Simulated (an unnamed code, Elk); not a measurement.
## BaS by two all-electron programs

```
CELL_PARAMETERS angstrom
0.00000 3.19375 3.19375
3.19375 0.00000 3.19375
3.19375 3.19375 0.00000
ATOMIC_POSITIONS crystal
Ba 0.00000 0.00000 0.00000
S 0.50000 0.50000 0.50000
```

Atoms are numbered in the order listed.

The cell is COD entry 9008600, as deposited and not checked against the literature; nothing was relaxed.

Spin–orbit coupling is left out, though it moves levels of the heavy atoms by tenths of an eV or more.

Methods: DFT, PBE, all-electron LAPW, scalar-relativistic (unnamed code); DFT, PBE, all-electron APW+lo, Dirac cores, scalar-relativistic bands (Elk 11.2.3 with local patches).

For LAPW: a Γ-centred 7×7×7 k mesh, Fermi–Dirac smearing of 0.01 eV, basis error target 0.25 meV/atom, no spin polarisation. Elk uses a Γ-centred 7×7×7 k mesh, Fermi–Dirac smearing of 0.0136 eV, R·Kmax = 8 on the mean sphere radius, lmax = 10; local orbitals for empty d or f shells were added to the species files.

Levels are in eV from the valence-band top of each run, named by the unnamed code's filling and matched by band index.

```json
{"quantity": "band gap (eV)", "unnamed code": "2.206", "Elk": "2.214", "difference": "+0.008"}
{"quantity": "third level below zero at W (0.500, 0.250, 0.750)", "unnamed code": "-1.057", "Elk": "-1.057", "difference": "0.000"}
{"quantity": "highest filled level at W (0.500, 0.250, 0.750)", "unnamed code": "-0.423", "Elk": "-0.421", "difference": "+0.002"}
{"quantity": "lowest empty level at W (0.500, 0.250, 0.750)", "unnamed code": "4.297", "Elk": "4.304", "difference": "+0.007"}
{"quantity": "third empty level at W (0.500, 0.250, 0.750)", "unnamed code": "6.367", "Elk": "6.369", "difference": "+0.002"}
{"quantity": "third level below zero at L (0.500, 0.500, 0.500)", "unnamed code": "-1.854", "Elk": "-1.852", "difference": "+0.002"}
{"quantity": "highest filled level at L (0.500, 0.500, 0.500)", "unnamed code": "-1.012", "Elk": "-1.011", "difference": "+0.001"}
{"quantity": "lowest empty level at L (0.500, 0.500, 0.500)", "unnamed code": "5.551", "Elk": "5.561", "difference": "+0.010"}
{"quantity": "third empty level at L (0.500, 0.500, 0.500)", "unnamed code": "6.412", "Elk": "6.421", "difference": "+0.009"}
{"quantity": "third level below zero at X (0.500, 0.000, 0.500)", "unnamed code": "-0.446", "Elk": "-0.443", "difference": "+0.003"}
{"quantity": "highest filled level at X (0.500, 0.000, 0.500)", "unnamed code": "-0.105", "Elk": "-0.103", "difference": "+0.002"}
{"quantity": "lowest empty level at X (0.500, 0.000, 0.500)", "unnamed code": "2.206", "Elk": "2.214", "difference": "+0.008"}
{"quantity": "third empty level at X (0.500, 0.000, 0.500)", "unnamed code": "6.120", "Elk": "6.124", "difference": "+0.004"}
```

Question: How closely do the listed levels (all under 8 eV) agree, and where least?

Answer: On average within 4 meV; the largest difference is 10 meV, for the lowest empty level at L (0.500, 0.500, 0.500). Mesh, smearing or basis can differ between the runs, so the differences give a measure of numerical error and don't rank the programs.

Wall times with 2 atoms in the input: unnamed code, 15 s on one thread of Arm Neoverse V1. The times give a sense of scale. The hosts were shared with other jobs. The unnamed code was a development build.
